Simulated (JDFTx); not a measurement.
CoO:

```
CELL_PARAMETERS angstrom
0.00000 2.13150 2.13150
2.13150 0.00000 2.13150
2.13150 2.13150 0.00000
ATOMIC_POSITIONS crystal
Co 0.00000 0.00000 0.00000
O 0.50000 0.50000 0.50000
```

| Quantity | Value |
| --- | --- |
| Program | JDFTx 1.7.0 (patched build) |
| Task | relaxation of cell and atoms |
| Functional | PBE |
| Potentials or basis | PseudoDojo-SR-PBE-0.5-standard with smoothed tails |
| Cutoff | 1306 eV |
| Density cutoff | 10449 eV |
| k mesh | 7 × 7 × 7 |
| Occupations | fermi-dirac, width 0.05 eV |
| Spin | no spin polarisation |

At the start: pressure -19.8 GPa; volume 9.68 Å³/atom.

**Question.** Where does the relaxation end?

**Answer.** Over 6 steps the energy falls by 74.7 meV/atom and the volume is 8.60 Å³/atom (-11.2 %); space group Fm-3m (No. 225, to 0.05 Å).

Step by step:
| step | energy change (eV) | largest force (eV/Å) | pressure (GPa) | volume (Å³) |
| --- | --- | --- | --- | --- |
| 1 | 0.0000 | 0.0000 | -19.84 | 19.37 |
| 2 | -0.0656 | 0.0000 | -15.69 | 18.78 |
| 3 | -0.1479 | 0.0000 | 2.51 | 17.01 |
| 4 | -0.1494 | 0.0000 | -0.11 | 17.20 |
| 5 | -0.1494 | 0.0000 | 0.05 | 17.20 |
| 6 | -0.1494 | 0.0000 | 0.01 | 17.20 |

Final structure:
```
Co O
1.0
     0.00000    2.04872    2.04872
     2.04872    0.00000    2.04872
     2.04872    2.04872    0.00000
Co O
1 1
Cartesian
  0.0000 0.0000 0.0000
  2.0487 2.0487 2.0487
```

Caveat: the k mesh is coarse (spacing up to 0.36 Å⁻¹), so the values aren't converged; the plane waves are those of the starting cell, so after so large a change of volume the result is rough; an odd number of electrons without spin polarisation forces a metal; a magnetic or distorted state may lie lower; the run has no spin polarisation.

Cost: the PBE cell relaxation behind this (2 atoms in its input) took 60 s of wall time on one thread of AMD EPYC 9R45 (Zen 5). The command was `jdftx -c 1 -i CoO.in -o CoO.out`. The host was shared, so the time is rough.
